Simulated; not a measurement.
# CaNi2 (Fd-3m): equation of state

The task here is to estimate one member of a computed series from the others.

Method: DFT r²SCAN, scalar-relativistic, plane waves, PAW.

### The structure to begin with

Symmetry: Fd-3m, No. 227, cubic system. The conventional cell has a = 7.121 Å, b = 7.121 Å, c = 7.121 Å, α = 90.00°, β = 90.00°, γ = 90.00°. Ca (site symmetry -43m) is surrounded by 12 Ni at 2.95 Å and 4 Ca at 3.08 Å. Around Ni (site symmetry -3m) lie 6 Ni at 2.52 Å.

Coordinates:

```xyz
6
Lattice="0.0000 3.5607 3.5607 3.5607 0.0000 3.5607 3.5607 3.5607 0.0000" Properties=species:S:1:pos:R:3 pbc="T T T"
Ca    0.0000    0.0000    0.0000
Ca    1.7804    1.7804    1.7804
Ni    4.4509    4.4509    4.4509
Ni    4.4509    2.6706    2.6706
Ni    2.6706    4.4509    2.6706
Ni    2.6706    2.6706    4.4509
```

This cell comes from an earlier session at r²SCAN: 15.049 Å³/atom at -0.01 GPa, on a 10×10×10 mesh.

Volume factors to run: 0.980, 1.020, 0.960, 1.040.

The first run:

File input.yaml:

```yaml
crystal:
  lattice:
    - [0.0, 3.5368427535, 3.5368427535]
    - [3.5368427535, 0.0, 3.5368427535]
    - [3.5368427535, 3.5368427535, 0.0]
  atoms:
    - { symbol: Ca, position: [0.0, 0.0, 0.0] }
    - { symbol: Ca, position: [0.25, 0.25, 0.25] }
    - { symbol: Ni, position: [0.625, 0.625, 0.625], spin: 0.3 }
    - { symbol: Ni, position: [0.125, 0.625, 0.625], spin: 0.3 }
    - { symbol: Ni, position: [0.625, 0.125, 0.625], spin: 0.3 }
    - { symbol: Ni, position: [0.625, 0.625, 0.125], spin: 0.3 }
basis:
  ecutwfc: 500
  ecutrho_ratio: 4
kpoints:
  mp_grid: { grid: [10, 10, 10] }
hamiltonian:
  xc: r2scan
scf:
  occupations: { method: gaussian, width: 0.05 }
output:
  forces: true
  stress: true
  eigenvalues: true
  populations: true
magnetization:
  spin_polarized: true
```

Run with:

```sh
> dft run input.yaml --threads 4 --pin off --max-ram 10240MiB --backend cpu --events-out ev --progress --plain --runs-dir out
```

Steps of the session up to this table: Scaling the volume by 0.980; Volume × 1.020; Volume × 0.960; At 1.040 of the relaxed volume.

One table of the session follows, with a row left open; its other results are not shown here.

It belongs to the step «Energy and pressure against volume». 

```
volume (Å³/atom)  energy (meV/atom)  pressure (GPa)  moment of atom 3 (μB)
          14.447               7.89            4.35                   0.18
          14.748               1.95            2.06                   0.23
          15.049               0.00           -0.01                   0.27
          15.350                  ?               ?                      ?
          15.651               6.91           -3.60                   0.31
```

Estimate the missing values for volume (Å³/atom) = 15.350.

Worked estimate for «energy (meV/atom)». A straight line through the neighbours (15.049, 0.00) and (15.651, 6.91) gives 0.00 + (6.91 − 0.00) × (15.350 − 15.049) / (15.651 − 15.049) = 3.46; a parabola fitted to 3 rows on both sides gives 1.65.

**Answer.** energy (meV/atom): 1.75; pressure (GPa): -1.90; moment of atom 3 (μB): 0.29. In «energy (meV/atom)» the line misses by +1.71 and the parabola by -0.10.

Limits of these values: Warnings in the runs' records: stability check not made.

Run times: 5 of the runs behind this (inputs of 6 atoms) took 42 to 76 s of wall time each (median 46 s), on 4 threads of Arm Neoverse V1. The hosts were shared with other jobs. The program was a development build.
